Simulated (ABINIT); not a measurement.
# In2Au (Fm-3m) in ABINIT: a series of runs, part 2 of 2

ABINIT 10.8.3 (patched build). Earlier steps stand in the parts before.

## 3. Single point, PBEsol

The input, run.abi:

```
# Pseudopotentials
pp_dirpath "./"
pseudos "Au.GGA_PBE-JTH.xml, In.GGA_PBE-JTH.xml"

# Structure
acell 8.6882204988 8.6882204988 8.6882204988
rprim
     0.0000000000     0.7071067812     0.7071067812
     0.7071067812     0.0000000000     0.7071067812
     0.7071067812     0.7071067812     0.0000000000
ntypat 2
znucl 79 49
natom 3
typat 1 2 2
xred
     0.0000000000     0.0000000000     0.0000000000
     0.7500000000     0.7500000000     0.7500000000
     0.2500000000     0.2500000000     0.2500000000

# Plane-wave basis
ecut 25.0
pawecutdg 47.0

# k points
kptopt 1
ngkpt 6 6 6
nshiftk 1
shiftk 0.0 0.0 0.0

# Exchange and correlation
ixc -116133

# Bands and occupations
nband 23
occopt 3
tsmear 0.00183747

# SCF cycle
nstep 100
tolvrs 1.0e-9

# Output
iomode 3
prtwf 0
prteig 0
prtebands 0
enunit 2
prtvol 2
prtden 1
prtvha 1
prtvclmb 1
prtpot 1
```

Potentials or basis: JTH PAW PBE v2.0.

The run is started by

```bash
$ abinit run.abi > log 2>&1
```

run.abo:

```text
.Version 10.8.3 of ABINIT
 Symmetries : space group Fm -3 m (#225); Bravais cF (face-center cubic)
================================================================================
 Values of the parameters that define the memory need of the present run
     intxc =       0    ionmov =       0      iscf =      17    lmnmax =      18
     lnmax =       6     mgfft =      40  mpssoang =       3    mqgrid =    3001
     natom =       3  nloc_mem =       2    nspden =       1   nspinor =       1
    nsppol =       1      nsym =      48    n1xccc =       1    ntypat =       2
    occopt =       3   xclevel =       2
       mpw =        2785          nfft =       64000          nkpt =          16
 PAW method is used; the additional fine FFT grid is defined by:
   mgfftf=        54    nfftf =    157464
================================================================================
================================================================================

--------------------------------------------------------------------------------
------------- Echo of variables that govern the present computation ------------
--------------------------------------------------------------------------------
 -outvars: echo values of preprocessed input variables --------
            acell      8.6882204988E+00  8.6882204988E+00  8.6882204988E+00 Bohr
              amu      1.96966540E+02  1.14820000E+02
             ecut      2.50000000E+01 Hartree
           enunit           2
              ixc     -116133
         kptrlatt        6    0    0      0    6    0      0    0    6
          kptrlen      5.21293230E+01
            natom           3
            nband          23
            ngfft          40      40      40
          ngfftdg          54      54      54
             nkpt          16
            nstep         100
             nsym          48
           ntypat           2
           occopt           3
        pawecutdg      4.70000000E+01 Hartree
         pawxcdev           0
        prtebands           0
           prteig           0
           prtpot           1
         prtvclmb           1
           prtvha           1
           prtvol           2
            prtwf           0
            rprim      0.0000000000E+00  7.0710678120E-01  7.0710678120E-01
                       7.0710678120E-01  0.0000000000E+00  7.0710678120E-01
                       7.0710678120E-01  7.0710678120E-01  0.0000000000E+00
          spgroup         225
           tolvrs      1.00000000E-09
           tsmear      1.83747000E-03 Hartree
[... 434 lines left out ...]
)Next maximum=    3.6350E+00  at reduced coord.    0.7593    0.7407    0.7593
)     Minimum=    1.9910E-03  at reduced coord.    0.5000    0.5000    0.5000
)Next minimum=    2.0115E-03  at reduced coord.    0.5000    0.5000    0.4815
   Integrated=    3.7000E+01

--- !EnergyTerms
iteration_state     : {dtset: 1, }
comment             : Components of total free energy in Hartree
kinetic             :  3.67070983508649E+01
hartree             :  4.45930573397007E+01
xc                  : -1.80176265142059E+01
Ewald energy        : -1.19292299092657E+02
psp_core            :  6.90110272913469E+00
local_psp           : -1.25974061709490E+02
PAW spherical_terms :  2.47739502823502E+01
internal            : -1.50308778614302E+02
'-kT*entropy'       : -5.46550652073974E-04
total_energy        : -1.50309325164954E+02
total_energy_eV     : -4.09012510343633E+03
...

--- !EnergyTermsDC
iteration_state     : {dtset: 1, }
comment             : '"Double-counting" decomposition of free energy'
band_energy         : -5.11859275491881E+00
Ewald energy        : -1.19292299092657E+02
psp_core            :  6.90110272913469E+00
xc_dc               : -4.95393540998490E+01
PAW spherical_terms :  1.67403768546637E+01
internal            : -1.50308766363627E+02
'-kT*entropy'       : -5.46550652073974E-04
total_energy_dc     : -1.50309312914279E+02
total_energy_dc_eV  : -4.09012477007846E+03
...

--- !EnergyTermsWithPAWCore
iteration_state     : {dtset: 1, }
comment             : 'Components of total free energy, including PAW core contributions'
Total energy        : -3.07649825546593E+04
Total energy DC     : -3.07649825424086E+04
Total energy (eV)   : -8.37157823145701E+05
Total energy DC (eV): -8.37157822812343E+05
...

 Cartesian components of stress tensor (hartree/bohr^3)
  sigma(1 1)= -4.14274122E-05  sigma(3 2)=  0.00000000E+00
  sigma(2 2)= -4.14274122E-05  sigma(3 1)=  0.00000000E+00
  sigma(3 3)= -4.14274122E-05  sigma(2 1)=  0.00000000E+00

-Cartesian components of stress tensor (GPa)         [Pressure=  1.2188E+00 GPa]
- sigma(1 1)= -1.21883655E+00  sigma(3 2)=  0.00000000E+00
- sigma(2 2)= -1.21883655E+00  sigma(3 1)=  0.00000000E+00
- sigma(3 3)= -1.21883655E+00  sigma(2 1)=  0.00000000E+00

== END DATASET(S) ==============================================================
================================================================================

 -outvars: echo values of variables after computation  --------
            acell      8.6882204988E+00  8.6882204988E+00  8.6882204988E+00 Bohr
           etotal     -1.5030931291E+02
            fcart     -3.4241543206E-31 -5.7069238676E-31  1.1413847735E-31
                      -3.4241543206E-31  1.1413847735E-31  1.1413847735E-31
                       6.8483086412E-31  4.5655390941E-31 -2.2827695471E-31
            rprim      0.0000000000E+00  7.0710678120E-01  7.0710678120E-01
                       7.0710678120E-01  0.0000000000E+00  7.0710678120E-01
                       7.0710678120E-01  7.0710678120E-01  0.0000000000E+00
           strten     -4.1427412182E-05 -4.1427412182E-05 -4.1427412182E-05
                       0.0000000000E+00  0.0000000000E+00  0.0000000000E+00
           xangst      0.0000000000E+00  0.0000000000E+00  0.0000000000E+00
                       4.8764999968E+00  4.8764999968E+00  4.8764999968E+00
                       1.6254999989E+00  1.6254999989E+00  1.6254999989E+00
             xred      0.0000000000E+00  0.0000000000E+00  0.0000000000E+00
                       7.5000000000E-01  7.5000000000E-01  7.5000000000E-01
                       2.5000000000E-01  2.5000000000E-01  2.5000000000E-01
 Calculation completed.
```

Results:

```yaml
Free_energy: -4090.1248 eV
Pressure: 1.2 GPa
Band_gap_on_the_k_mesh: none (metal or under the smearing width)
Valence_electrons_inside_the_program's_atomic_spheres: Au 9.60; In 11.19
```

Caveat: the PAW data sets were made with another functional, which shifts forces and pressure a little. The run has no spin-orbit coupling, so splittings on Au are missing.

## 4. Single point, LDA

The input, run.abi:

```
pp_dirpath "./"
pseudos "Au.LDA_PW-JTH.xml, In.LDA_PW-JTH.xml"

acell 4.5976082913 4.5976082913 4.5976082913 Angstrom
rprim
     0.0000000000     0.7071067812     0.7071067812
     0.7071067812     0.0000000000     0.7071067812
     0.7071067812     0.7071067812     0.0000000000
ntypat 2
znucl 79 49
natom 3
typat 1 2 2
xred
     0.0000000000     0.0000000000     0.0000000000
     0.7500000000     0.7500000000     0.7500000000
     0.2500000000     0.2500000000     0.2500000000

ecut 25.0
pawecutdg 47.0

kptopt 1
ngkpt 4 4 4
nshiftk 1
shiftk 0.0 0.0 0.0

ixc 7

nband 23
occopt 3
tsmear 0.00183747

nstep 100
tolvrs 1.0e-9

iomode 3
prtwf 0
prtden 0
prteig 0
prtebands 0
```

Potentials or basis: JTH PAW LDA v2.0.

The run is started by

```bash
$ abinit run.abi > log 2>&1
```

Results (log left out):

- Free energy: -4101.0694 eV
- Pressure: -1.6 GPa
- Band gap on the k mesh: none (metal or under the smearing width)
- Valence electrons inside the program's atomic spheres: Au 9.60; In 11.21

Levels at points of the mesh, in eV from the Fermi level:
| k point | band 14 | band 15 | band 16 | band 17 | band 18 | band 19 | band 20 | band 21 | band 22 | band 23 |
| --- | --- | --- | --- | --- | --- | --- | --- | --- | --- | --- |
| (0.00, 0.00, 0.00) | -5.54 | -4.66 | -4.66 | 0.24 | 3.18 | 3.18 | 3.18 | 3.87 | 3.87 | 3.87 |
| (0.50, 0.00, 0.00) | -5.27 | -4.67 | -4.67 | -4.57 | 0.96 | 0.96 | 1.75 | 2.85 | 3.74 | 3.74 |
| (0.50, 0.50, 0.00) | -4.84 | -4.84 | -4.70 | -4.15 | -1.81 | -1.81 | -0.23 | 2.54 | 9.03 | 9.03 |

Caveat: the k mesh is coarse (spacing up to 0.42 Å⁻¹), so the values aren't converged.

## 5. Single point, LDA

The input, run.abi:

```
pp_dirpath "./"
pseudos "Au.LDA_PW-JTH.xml, In.LDA_PW-JTH.xml"

acell 8.6882204988 8.6882204988 8.6882204988
rprim
     0.0000000000     0.7071067812     0.7071067812
     0.7071067812     0.0000000000     0.7071067812
     0.7071067812     0.7071067812     0.0000000000
ntypat 2
znucl 79 49
natom 3
typat 1 2 2
xcart
     0.0000000000     0.0000000000     0.0000000000
     9.2152494467     9.2152494467     9.2152494467
     3.0717498156     3.0717498156     3.0717498156

ecut 25.0
pawecutdg 47.0

kptopt 1
ngkpt 3 3 3
nshiftk 1
shiftk 0.0 0.0 0.0

ixc 7

nband 23
occopt 3
tsmear 0.05 eV

nstep 100
tolvrs 1.0e-9

iomode 3
prtwf 0
prtden 0
prteig 0
prtebands 0
enunit 1
prtvol 2
```

The run is started by

```bash
$ abinit run.abi > log 2>&1
```

The run converged. Its results:

- Free energy: -4100.9566 eV
- Pressure: -2.3 GPa
- Band gap on the k mesh: none (metal or under the smearing width)
- Valence electrons inside the program's atomic spheres: Au 9.59; In 11.21

Levels at points of the mesh, in eV from the Fermi level:
```tsv
k point	band 14	band 15	band 16	band 17	band 18	band 19	band 20	band 21	band 22	band 23
(0.00, 0.00, 0.00)	-5.50	-4.62	-4.62	0.33	3.25	3.25	3.25	3.94	3.94	3.94
```

Caveat: the k mesh is coarse (spacing up to 0.56 Å⁻¹), so the values aren't converged. Spin-orbit coupling is left out, which matters for the levels of Au.

## 6. Single point, PBE

The input, run.abi:

```
# Pseudopotentials
pp_dirpath "./"
pseudos "Au.GGA_PBE-JTH.xml, In.GGA_PBE-JTH.xml"

# Structure
acell 4.5976082913 4.5976082913 4.5976082913 Angstrom
rprim
     0.0000000000     0.7071067812     0.7071067812
     0.7071067812     0.0000000000     0.7071067812
     0.7071067812     0.7071067812     0.0000000000
ntypat 2
znucl 79 49
natom 3
typat 1 2 2
xred
     0.0000000000     0.0000000000     0.0000000000
     0.7500000000     0.7500000000     0.7500000000
     0.2500000000     0.2500000000     0.2500000000

# Plane-wave basis
ecut 680.284656 eV
pawecutdg 47.0

# k points
kptopt 1
ngkpt 4 4 4
nshiftk 1
shiftk 0.0 0.0 0.0

# Exchange and correlation
ixc 11

# Bands and occupations
nband 23
occopt 3
tsmear 0.05 eV

# SCF cycle
nstep 100
tolvrs 1.0e-9

# Output
iomode 3
prtwf 0
prteig 0
prtebands 0
enunit 1
prtvol 2
prtden 1
prtvha 1
prtvclmb 1
prtpot 1
```

Potentials or basis: JTH PAW PBE v2.0.

The run is started by

```bash
$ abinit run.abi > log 2>&1
```

Results (log left out):

```
Free energy                                           : -4088.7182 eV
Pressure                                              : 5.4 GPa
Band gap on the k mesh                                : none (metal or under the smearing width)
Valence electrons inside the program's atomic spheres : Au 9.61; In 11.19
```

Levels at points of the mesh, in eV from the Fermi level:
| k point | band 15 | band 16 | band 17 | band 18 | band 19 | band 20 | band 21 | band 22 |
| --- | --- | --- | --- | --- | --- | --- | --- | --- |
| (0.00, 0.00, 0.00) | -4.77 | -4.77 | 0.40 | 3.14 | 3.14 | 3.14 | 3.82 | 3.82 |
| (0.50, 0.00, 0.00) | -4.77 | -4.77 | -4.64 | 0.92 | 0.92 | 1.82 | 2.89 | 3.68 |
| (0.50, 0.50, 0.00) | -4.93 | -4.80 | -4.23 | -1.85 | -1.85 | -0.21 | 2.51 | 9.09 |

Caveat: the k mesh is coarse (spacing up to 0.42 Å⁻¹), so the values aren't converged.

## 7. Summary

| level | potentials or basis | k mesh | mesh quality | gap on the mesh (eV) | pressure (GPa) |
| --- | --- | --- | --- | --- | --- |
| LDA | JTH PAW LDA v2.0 | 6 × 6 × 6 | not flagged | none | -1.1 |
| PBEsol | JTH PAW PBE v2.0 | 6 × 6 × 6 | not flagged | none | 1.2 |
| LDA | JTH PAW LDA v2.0 | 4 × 4 × 4 | coarse | none | -1.6 |
| LDA | JTH PAW LDA v2.0 | 3 × 3 × 3 | coarse | none | -2.3 |
| PBE | JTH PAW PBE v2.0 | 4 × 4 × 4 | coarse | none | 5.4 |

Alike in all rows: task single point; no spin polarisation; cell as given; cutoff (eV) 680; smearing fermi-dirac 0.05 eV.

Caveats: some runs use coarse meshes; the PAW data sets were made with another functional, which shifts forces and pressure a little (some runs).

Absolute energies hang on the potentials; compare differences alone.
